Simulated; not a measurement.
Crystal: TiSe.

```xyz
4
Lattice="3.5590 0.0000 0.0000 -1.7795 3.0822 0.0000 0.0000 0.0000 6.2200" Properties=species:S:1:pos:R:3 pbc="T T T"
Se    1.7795    1.0274    4.6650
Se    0.0000    2.0548    1.5550
Ti    0.0000    0.0000    3.1100
Ti    0.0000    0.0000    0.0000
```

Base run:

| Property | Result |
| --- | --- |
| Program | unnamed code |
| Functional | r2SCAN |
| Potentials or basis | all-electron LAPW, scalar-relativistic |
| Cutoff | 246 eV (chosen from the basis error) |
| Basis error allowed | 0.002 eV/atom |
| k mesh | 9 × 9 × 5 |
| Occupations | fermi-dirac, width 0.05 eV |
| Spin | no spin polarisation |

Its results: pressure 3.7 GPa.

**Question.** The run is repeated on the same cell with these changes: functional from r2SCAN to LDA. What comes out?

**Answer.** Pressure -4.0 GPa.

Wall-clock times with 4 atoms in the input: LDA band structure, 6.8 s; r2SCAN band structure, 7.9 s. They ran on 2 threads of AMD EPYC 9R45 (Zen 5). This isn't a like-for-like benchmark. The hosts were shared, so the times are rough. The program was a development build.
